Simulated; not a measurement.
Crystal: Cd2SeS.

```
Cd Se S
1.0
     4.29765    0.00000    0.00000
    -2.14883    3.72188    0.00000
     0.00000    0.00000    7.00787
Cd Se S
2 1 1
Direct
  0.33333 0.66667 0.00964
  0.00000 0.00000 0.49023
  0.33333 0.66667 0.62575
  0.00000 0.00000 0.12238
```

The cell comes from a database or a generator and needn't be the stable form of this composition.

Base run:

```yaml
Program: an electronic-structure code
Functional: PBEsol
Potentials_or_basis: built-in PAW
Cutoff: "420 eV (not typed: the program's choice for these potentials)"
k_mesh: 7 × 7 × 4
Occupations: fermi-dirac, width 0.05 eV
Spin: no spin polarisation
```

Its results: band gap on the k mesh 0.56 eV, direct; pressure -3.0 GPa; largest force 0.031 eV/Å.

**Question.** The run is repeated on the same cell with these changes: spin from no spin polarisation to spin-orbit coupling, no magnetisation; potential files from those of the base run to others of the same set. What comes out?

**Answer.** Band gap on the k mesh 0.46 eV, direct; pressure -3.0 GPa; largest force 0.033 eV/Å.

Spin-orbit coupling splits the band edges, which narrows the gap.

Caveats: the PAW data sets come from PBE, with cores solved anew for the run's functional, which leaves a small shift of forces and pressure.

Wall time of the runs with 4 atoms in the input: PBEsol band structure, 26 s; PBEsol band structure with spin-orbit coupling, 1.7 min. They ran on 2 threads of Arm Neoverse V2. The times give a sense of scale, and aren't a controlled comparison. The hosts were shared with other jobs. The program was a development build.
